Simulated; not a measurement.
Runs of the program on HgTe. The structure is cubic, space group Fm-3m (No. 225). The conventional cell has a = 6.360 Å, b = 6.360 Å, c = 6.360 Å, α = 90.00°, β = 90.00°, γ = 90.00°. Hg (site symmetry m-3m) is surrounded by 6 Te at 3.18 Å. Around Te (site symmetry m-3m) lie 6 Hg at 3.18 Å. Measurements of this composition are mostly on another form, of space group No. 216.

| task | level | potentials or basis | spin | cell | k mesh | cutoff (eV) | smearing | atoms under strain | other keys | mesh quality | gap on the mesh (eV) | pressure (GPa) | moment (μB) |
| --- | --- | --- | --- | --- | --- | --- | --- | --- | --- | --- | --- | --- | --- |
| atomic charges | revPBE0 | PseudoDojo standard (LDA files) | off | as given | 4 × 4 × 4 | 1120 | cold 0.05 eV | - | - | coarse | none | -3.9 | - |
| density of states | r2SCAN+rVV10 | built-in PAW polarizable | off | as given | 7 × 7 × 7 | 500 | methfessel-paxton 0.05 eV | - | - | not flagged | none | -6.0 | - |
| single point | BLYP+D3(BJ) | built-in PAW large core | collinear, random start | as given | 7 × 7 × 7 | 420 | gaussian 0.1 eV | - | basis.ecutrho_ratio = 4 | not flagged | none | -5.1 | 0.00 |
| projected density of states | LDA+D3(BJ) | built-in PAW | SOC, no magnetisation | volume scaled by 0.88 | 4 × 4 × 4 | 800 | fermi-dirac 0.025 eV | - | hamiltonian.xc = lda; basis.ecutwfc = 800 eV | coarse | none | (b) | - |
| elastic constants | BPBE+D4 | PseudoDojo stringent (PBE files) | collinear, ferromagnetic start | as given | 5 × 5 × 5 | 1450 | fermi-dirac 0.025 eV | relaxed | - | not flagged | none | -7.8 | 0.00 |
| electrostatic potential | LDA | built-in PAW | non-collinear, ferromagnetic start, SOC | atoms moved at random, drawn with an rms of 0.15 Å | 6 × 6 × 6 | 420 | gaussian 0.1 eV | - | - | not flagged | none | -7.3 | 0.00 |
| electric field gradients | r2SCAN50+D3(BJ)-ATM | built-in PAW | off | as given | 4 × 4 × 4 | 500 | methfessel-paxton 0.1 eV | - | - | coarse | none | (a) | - |

Problem. Fill in the values left out.

Solution. (a) -7.2; (b) -5.5.

Caveats: some runs use coarse meshes; pairwise dispersion overbinds metals, which lowers pressure and volume (some runs); the PAW data sets come from PBE, with cores solved anew for the run's functional, which leaves a small shift of forces and pressure (some runs); the thresholds are loose for stress (some runs); the potentials were made for another functional, which shifts forces and pressure (some runs); the starting moments weren't kept (some runs); the dispersion damping was fitted for another functional or another form of the correction (some runs); this set keeps more shells in the core, which shifts pressures and gaps (some runs).

A k mesh can miss the band edges, and rows without SOC leave out spin-orbit coupling on Hg, Te.

A gap of «none» marks a metal or a gap under the smearing width.

The runs don't all hold the same shells in valence.

Runs at the PBE level aren't shown here.

Timing: 7 timed runs behind this (inputs of 2 atoms) took 4.1 s to 5.7 min of wall time each (median 55 s), on one thread of Arm Neoverse V1. For example: BLYP+D3(BJ) single point, 4.1 s; BPBE+D4 elastic-constant run, 78 s. Launch command: `dft run input.yaml --threads 1 --pin off --max-ram 2560MiB --backend cpu --events-out ev --progress --plain --runs-dir out`. The times give a sense of scale, and aren't a controlled comparison. The hosts were shared with other jobs. The program was a development build.
